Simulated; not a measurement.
## Calculated quadrupolar parameters for NaInGe2O6

The cell is a refined structure from the COD whose atoms were relaxed with PBE, the cell held.

```xyz
20
Lattice="5.1108 -4.5907 0.0000 5.1108 4.5907 0.0000 -1.6477 0.0000 5.3449" Properties=species:S:1:pos:R:3 pbc="T T T"
Na    4.6988   -1.7855    1.3362
Na    3.8750    1.7855    4.0087
In    4.6988    3.6527    1.3362
In    3.8750   -3.6527    4.0087
Ge    2.5846    0.8364    1.3115
Ge    6.8131    0.8364    1.3610
Ge    5.9892   -0.8364    4.0334
Ge    1.7607   -0.8364    3.9839
O     3.0796    2.4083    1.8413
O     6.3180    2.4083    0.8311
O     5.4941   -2.4083    3.5036
O     2.2558   -2.4083    4.5138
O     0.9049    0.7716    0.7734
O     8.4928    0.7716    1.8991
O     7.6689   -0.7716    4.5715
O     0.0810   -0.7716    3.4458
O     3.7028    0.2599    0.0381
O     5.6948    0.2599    2.6344
O     4.8710   -0.2599    5.3068
O     2.8790   -0.2599    2.7105
```

Atoms are numbered from 1 in the order listed; like atoms form one site, named after its first atom.

All values are calculated (DFT, PBE, plane waves and PAW, scalar-relativistic, 420 eV cutoff, Γ-centred 4×4×4 k-points, Fermi–Dirac smearing 0.02 eV), not measured.

V_zz is the principal component of the electric field gradient with the largest magnitude, η = (V_xx − V_yy)/V_zz and C_Q = eQV_zz/h. Directions are in the Cartesian axes of the cell vectors above, for the atom listed; none is given where the gradient is under 0.02 or η is above 0.95.

**Question.** What field gradients does the calculation give at each kind of site?

**Answer.** 

```json
{"site": "Na", "first atom": "1", "first shell": "8 O at 2.39–2.74 Å", "V_zz (10²¹ V/m²)": "1.05", "η": "0.73", "direction of V_zz (x, y, z)": "0.94 0.00 -0.34"}
{"site": "In", "first atom": "3", "first shell": "6 O at 2.10–2.23 Å", "V_zz (10²¹ V/m²)": "-2.75", "η": "0.06", "direction of V_zz (x, y, z)": "0.93 0.00 -0.37"}
{"site": "Ge", "first atom": "5", "first shell": "4 O at 1.73–1.80 Å", "V_zz (10²¹ V/m²)": "-7.11", "η": "0.30", "direction of V_zz (x, y, z)": "0.56 0.73 0.39"}
{"site": "O9", "first atom": "9", "first shell": "1 Ge at 1.73 Å, 1 In at 2.10 Å; also 1 Na at 2.39 Å", "V_zz (10²¹ V/m²)": "10.92", "η": "0.39", "direction of V_zz (x, y, z)": "0.45 0.87 0.20"}
{"site": "O13", "first atom": "13", "first shell": "1 Ge at 1.76 Å, 2 In at 2.17–2.23 Å; also 1 Na at 2.49 Å", "V_zz (10²¹ V/m²)": "8.98", "η": "0.74", "direction of V_zz (x, y, z)": "0.91 0.11 0.39"}
{"site": "O17", "first atom": "17", "first shell": "2 Ge at 1.79–1.80 Å, angle 130°; also 2 Na at 2.62–2.74 Å", "V_zz (10²¹ V/m²)": "11.60", "η": "0.57", "direction of V_zz (x, y, z)": "-0.25 0.49 0.84"}
```

At O9 V_zz points along the shorter of its two bonds, to Ge (within 12°). At O13 V_zz points along its shortest bond, to Ge (within 8°). At O17 V_zz runs parallel to the line that joins its two neighbours (within 2°).

At this cell the principal stresses reach 5 GPa in size with PBE, which can matter for small gradients. Without spin–orbit coupling (the program notes it for In) the gradients can shift by some per cent, and by up to a factor of two, as the program warns.

The relaxation (9 steps) took 6.1 min of wall time (6.1 min of CPU time) and 0.88 GiB at its peak, on 1 thread of Arm Neoverse V2 (aarch64; 8 cores open to the job, memory cap 3.0 GiB, no GPU), a shared host with a load of 0.7 a core.
